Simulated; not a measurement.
Input and command of a calculation (plane waves; scalar-relativistic PAW potentials unless the input names others):

```yaml
crystal:
  lattice:
    - [-3.2350204435, -3.2350204435, 3.2350204435]
    - [-3.2350204435, 3.2350204435, -3.2350204435]
    - [3.2350204435, -3.2350204435, -3.2350204435]
  atoms:
    - { symbol: Al, position: [0.5, 0.4876353177, 0.4876353177] }
    - { symbol: Al, position: [0.0, 0.5, 0.5] }
    - { symbol: Al, position: [0.5, 0.0, 0.5] }
    - { symbol: Al, position: [0.0, 0.0, 0.5] }
    - { symbol: Al, position: [0.5, 0.5, 0.0] }
    - { symbol: Al, position: [0.0, 0.5, 0.0] }
    - { symbol: Al, position: [0.5, 0.0, 0.0] }
    - { symbol: Al, position: [0.0, 0.0, 0.0] }
basis:
  ecutwfc: 420
kpoints:
  mp_grid: { grid: [14, 14, 14] }
hamiltonian:
  xc: pbe
scf:
  occupations: { method: fermi_dirac, width: 2.0 }
  max_iter: 75
output:
  forces: true
  eigenvalues: true
  stress: true
```

```bash
dft run input.yaml --threads 1 --pin off --max-ram 2560MiB --backend cpu --events-out ev --progress --plain --runs-dir out
```

Abridged log:
```
Basis set: ecut = 420 eV, 2659 PW (Γ), exchange–correlation on 80×80×80 points (8 copies of the dense FFT grid, shifted against one another)
Bands: 60, of which v1, the nominal top of the filled ones, is band 12 counted from 1 (11 counted from 0)
Symmetry: 8 space group operations
k-points: 244 of 2744 (time reversal used)
SCF iter   1: F=—  HF=-4321.164555 eV  |F-HF|=—  |Δ(HF+E_count)|=         —  Δρ=2.56e-3  dr2=6.90e-3  ethr=1.77e-3  ⟨swp⟩=8.9  Hψ=79806  notcnv=1
SCF iter   2: F=—  HF=-4321.163852 eV  |F-HF|=—  |Δ(HF+E_count)|=   7.03e-4  Δρ=1.56e-3  dr2=2.62e-3  ethr=2.88e-5  ⟨swp⟩=1.1  Hψ=16928  notcnv=0
SCF iter   3: F=—  HF=-4321.163772 eV  |F-HF|=—  |Δ(HF+E_count)|=   7.97e-5  Δρ=1.57e-4  dr2=3.33e-5  ethr=1.09e-5  ⟨swp⟩=1.0  Hψ=14650  notcnv=0
SCF iter   4: F=—  HF=-4321.163827 eV  |F-HF|=—  |Δ(HF+E_count)|=   5.51e-5  Δρ=2.11e-5  dr2=4.40e-7  ethr=1.39e-7  ⟨swp⟩=2.5  Hψ=17468  notcnv=0
SCF iter   5: F=-4321.163827 eV  HF=-4321.163827 eV  |F-HF|=5.61e-9  |Δ(HF+E_count)|=   2.95e-8  Δρ=4.06e-6  dr2=1.60e-8  ethr=1.83e-9  ⟨swp⟩=4.1  Hψ=34216  notcnv=0
SCF iter   6: F=-4321.163827 eV  HF=-4321.163827 eV  |F-HF|=2.18e-11  |Δ(HF+E_count)|=   1.45e-7  Δρ=2.19e-7  dr2=5.88e-11  ethr=6.65e-11  ⟨swp⟩=5.2  Hψ=41421  notcnv=0
SCF 1 converged in 6 iterations: F = -4321.163827 eV  dr2 = 5.88e-11
SCF converged after 6 iterations
Free energy (F): -4321.163827 eV
Harris-Foulkes:  -4321.163827 eV  (|F-HF|=2.18e-11)
Internal energy: -4278.436873 eV  (E = F + TS)
E sigma→0 (E₀):  -4299.800350 eV
Entropy (-TS):   -42.726955 eV (-5340.869 meV/atom)
Fermi energy:    7.317078 eV
--- Forces (eV/Å), atoms counted from 1 ---
  atom   1  Al     0.00000000     0.00000000    -0.33688201
  atom   2  Al    -0.10521836    -0.10521836     0.07690989
  atom   3  Al     0.10521836    -0.10521836     0.07690989
  atom   4  Al     0.00000000     0.00000000    -0.00305625
  atom   5  Al    -0.10521836     0.10521836     0.07690989
  atom   6  Al     0.00000000     0.00000000    -0.00305625
  atom   7  Al     0.00000000     0.00000000     0.03535497
  atom   8  Al     0.10521836     0.10521836     0.07690989
--- Stress (GPa, compression-positive) ---
       16.631847       0.000000       0.000000
        0.000000      16.631847       0.000000
        0.000000       0.000000      16.586508
  P = ⅓ Tr σ = 16.6167 GPa (166.167 kbar)
```

Question: What is wrong with this input?

Answer: The fault is a smearing of electronvolts (scf.occupations: {"method": "gaussian", "width": 0.15} → {"method": "fermi_dirac", "width": 2.0}, the first being the value of the sound run). Setting it back cures it. The run converged all the same, with an energy at zero smearing 69.46 meV/atom below the reference's, pressure 16.62 GPa, largest force 0.337 eV/Å, no gap on the mesh, so convergence alone doesn't show that an input is right. A reference run from the same start on usual settings converged with pressure 0.03 GPa, largest force 0.316 eV/Å, no gap on the mesh.

The run took 110 s on 1 thread of Intel(R) Xeon(R) Platinum 8259CL CPU @ 2.50GHz (Skylake/Cascade Lake), on a shared host, peak memory 1.7 GiB.